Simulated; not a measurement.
**Two states of BaFeO3**

```
CELL_PARAMETERS angstrom
4.01131 0.00000 0.00000
0.00000 8.02261 0.00000
0.00000 0.00000 4.01131
ATOMIC_POSITIONS crystal
Fe 0.50000 0.25000 0.50000
Fe 0.50000 0.75000 0.50000
O 0.50000 0.25000 0.00000
O 0.50000 0.75000 0.00000
O 0.00000 0.25000 0.50000
O 0.00000 0.75000 0.50000
O 0.50000 0.00000 0.50000
O 0.50000 0.50000 0.50000
Ba 0.00000 0.00000 0.00000
Ba 0.00000 0.50000 0.00000
```

Single point with PBE. Cutoff 420 eV, PAW datasets, 6×3×6 Γ-centred k mesh, fermi-dirac filling (width 0.0713 eV).

State A: Fe1 up, Fe2 up (collinear spin). State B: Fe1 up, Fe2 down (collinear spin).

Which state is lower, and how do they differ?

State A is lower by 4.5 meV an atom at zero smearing; in free energy at this smearing B lies +5.2 meV an atom from A. So small a gap isn't resolved on this mesh where a state is a metal.

```tsv
state	free energy (meV/atom)	largest moment in a small sphere (μB)	net moment (μB/cell)	gap on mesh (eV)	pressure (GPa)	largest force (eV/Å)
A	0.0	2.98	7.69	metal	-5.2	0.00
B	5.2	2.95	0.00	metal	-5.2	0.00
```

Origin: a database entry at a rescaled volume. Caveats: semilocal functionals often miss the gap of such magnets.

Cost: of two timed runs behind this (inputs of 10 atoms), the shorter took 32 s of wall time and the longer 36 s, on 2 threads (processor not recorded). Launch command: `dft run input.yaml --threads 2 --pin off --max-ram 5120MiB --backend cpu --events-out ev --progress --plain --runs-dir out`. The program was a development build.
